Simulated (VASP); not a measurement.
This VASP 6.6.1 run on Zr2Cd needs a look.

File INCAR:

```
SYSTEM = Zr2Cd
  AEXX = 0.1
  ALGO = Normal
  BPARAM = 11.95
  CPARAM = 0.0093
  EDIFF = 1E-6
  ENCUT = 520
  ISIF = 2
  ISMEAR = -5
  IVDW_NL = 2
  LASPH = .True.
  LCHARG = .False.
  LHFCALC = .True.
  LMIXTAU = .True.
  LREAL = .False.
  LUSE_VDW = .True.
  LWAVE = .False.
  METAGGA = R2SCAN
  NBANDS = 25
  NELM = 63
  PREC = Accurate
  PRECFOCK = Fast
  SIGMA = 0.2
```

Contents of KPOINTS:

```
k-points
0
Gamma
  2 1 1
  0 0 0
```

POSCAR

```
Zr2Cd
1.0
    0.0000000000      2.1883400586      6.9998424303
    2.1823217250      0.0000000000      6.9998424303
    2.1823217250      2.1883400586      0.0000000000
Cd Zr
1 2
Cartesian
    2.1823217250      2.1883400586      6.9998424303
    2.1823217250      2.1883400586     11.6359880085
    2.1823217250      2.1883400586      2.3636968521
```

Potentials or basis: VASP PAW PBE potentials, release 64 (Cd, Zr_sv).

Run with:

```sh
$ cat potpaw_PBE.64/Cd/POTCAR potpaw_PBE.64/Zr_sv/POTCAR > POTCAR
$ mpirun -np 1 vasp_std > vasp.out
```

OUTCAR:

```text
SYSTEM = Zr2Cd
   AEXX = 0.1
   BPARAM = 11.95
   EDIFF = 1E-6
   ENCUT = 520
   ISIF = 2
   ISMEAR = -5
   IVDW_NL = 2
   LASPH = .True.
   LHFCALC = .True.
[... 126 lines left out ...]
|     EEEEEEE  RRRRRR   RRRRRR   OOOOOOO  RRRRRR      ###     ###     ###     |
|     E        R     R  R     R  O     O  R     R     ###     ###     ###     |
|     E        R     R  R     R  O     O  R     R     ###     ###     ###     |
|     EEEEE    RRRRRR   RRRRRR   O     O  RRRRRR       #       #       #      |
|     E        R   R    R   R    O     O  R   R                               |
|     E        R    R   R    R   O     O  R    R      ###     ###     ###     |
|     EEEEEEE  R     R  R     R  OOOOOOO  R     R     ###     ###     ###     |
|                                                                             |
|     IBZKPT: tetrahedron method fails for NKPT<4. NKPT = 2                   |
|                                                                             |
|       ---->  I REFUSE TO CONTINUE WITH THIS SICK JOB ... BYE!!! <----       |
|                                                                             |
 -----------------------------------------------------------------------------
```

On the terminal:

```text
POSCAR found type information on POSCAR CdZr
 POSCAR found :  2 types and       3 ions
[... 58 lines left out ...]

1
```

Question: Diagnose the run.

Answer: The input was rejected before any iteration. The input holds a flaw that was put in on purpose: tetrahedra on too few k points (ISMEAR = -5; k = 2 × 1 × 1).

The VASP run behind this (3 atoms in its input) lasted 0.6 s of wall time on one MPI rank of Intel Xeon 6975P-C (Granite Rapids). The host was shared, so the time is rough.
